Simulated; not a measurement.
# HfS2: one contact scaled

An exercise on one series of results from a longer session: the logs are not shown, and one member is left open.

Method: DFT LDA, with the methods named in each step.

## The starting structure

Symmetry: P-3m1, No. 164, trigonal system. The conventional cell has a = 3.640 Å, b = 3.640 Å, c = 6.056 Å, α = 90.00°, β = 90.00°, γ = 120.00°. Hf (site symmetry -3m) has 6 S at 2.54 Å as nearest neighbours. S (site symmetry 3m) has 3 Hf at 2.54 Å as nearest neighbours.

Coordinates:

```cif
data_structure
_symmetry_space_group_name_H-M 'P 1'
_symmetry_Int_Tables_number 1
_cell_length_a 3.6397
_cell_length_b 3.6397
_cell_length_c 6.0556
_cell_angle_alpha 90.000
_cell_angle_beta 90.000
_cell_angle_gamma 120.000
_cell_volume 69.47
loop_
_atom_site_label
_atom_site_type_symbol
_atom_site_fract_x
_atom_site_fract_y
_atom_site_fract_z
_atom_site_occupancy
Hf1 Hf 0.00000 0.00000 0.00000 1
S1 S 0.66667 0.33333 0.76395 1
S2 S 0.33333 0.66667 0.23605 1
```

Atoms are numbered in the order of the input: Hf1, S2, S3.

The first run:

The input, input.yaml:

```yaml
crystal:
  lattice:
    - [3.63966418, 0.0, 0.0]
    - [-1.81983209, 3.1520416411, 0.0]
    - [0.0, 0.0, 6.05556247]
  atoms:
    - { symbol: Hf, position: [0.0, 0.0, 0.0] }
    - { symbol: S, position: [0.6666666667, 0.3333333333, 0.76395205] }
    - { symbol: S, position: [0.3333333333, 0.6666666667, 0.23604795] }
kpoints:
  mp_grid: { grid: [7, 7, 4] }
scf:
  occupations: { method: fermi_dirac, width: 0.03 }
hamiltonian:
  xc: lda
  pseudopotentials: { kind: all_electron, lapw: { basis_error: 0.001 } }
output:
  forces: true
  stress: true
  eigenvalues: true
  populations: true
```

Run with:

```bash
$ dft run input.yaml --threads 1 --pin off --max-ram 3072MiB --backend cpu --events-out ev --progress --plain --runs-dir out
```

Among the steps run: The bond as given, LAPW; Shortest bond scaled by 1, crystal datasets; Shortest bond scaled by 1.1, LAPW; Shortest bond scaled by 0.94, LAPW; Shortest bond scaled by 0.82, LAPW; Shortest bond scaled by 0.76, LAPW; Shortest bond scaled by 0.76, crystal datasets.

One of the session's tables, all rows but one given; the rest of the session is left out.

```
              method  length (Å)  force along the bond (eV/Å)  pressure (GPa)  gap on the k mesh (eV)  largest force (eV/Å)
                LAPW       1.931                            ?               ?                       ?                     ?
                LAPW       2.084                        7.494            6.99                    0.85                 7.736
                LAPW       2.389                        1.034           -2.13                    1.07                 1.247
                LAPW       2.541                       -0.059           -3.86                    1.07                 0.209
                LAPW       2.796                       -0.984           -4.79                    1.01                 1.527
                 PAW       1.931                       14.860           16.56                    0.67                15.117
                 PAW       2.084                        7.488            6.94                    0.85                 7.732
                 PAW       2.389                        1.030           -2.18                    1.07                 1.245
                 PAW       2.541                       -0.060           -3.90                    1.07                 0.215
                 PAW       2.796                       -0.985           -4.83                    1.01                 1.527
PAW (level accurate)       1.931                       14.866           16.62                    0.66                15.120
    crystal datasets       1.931                       14.844           16.57                    0.67                15.098
    crystal datasets       2.541                       -0.059           -3.86                    1.07                 0.209
```

**Question.** Estimate the row for LAPW, 1.931.

As computed: force along the bond (eV/Å): 14.843; pressure (GPa): 16.58; gap on the k mesh (eV): 0.67; largest force (eV/Å): 15.097. In the column «force along the bond (eV/Å)» it lies between LAPW, 2.084 (7.494) and crystal datasets, 1.931 (14.844).

Caveats from the session: Rows by PAW come from runs of the same series that aren't printed here. Spin-orbit coupling is left out, though the cell holds Hf; in elements this heavy it can shift bands and gaps by tenths of an eV. Warnings in the runs' records: gradients without spin orbit, crystal datasets made, second datasets, written density without core change.

Timing: 13 timed runs behind this (inputs of 3 atoms) needed 3.1 to 94 s of wall time each (median 8.2 s), on one thread of Intel Xeon 6975P-C (Granite Rapids). The hosts were shared, and the program was a development build.
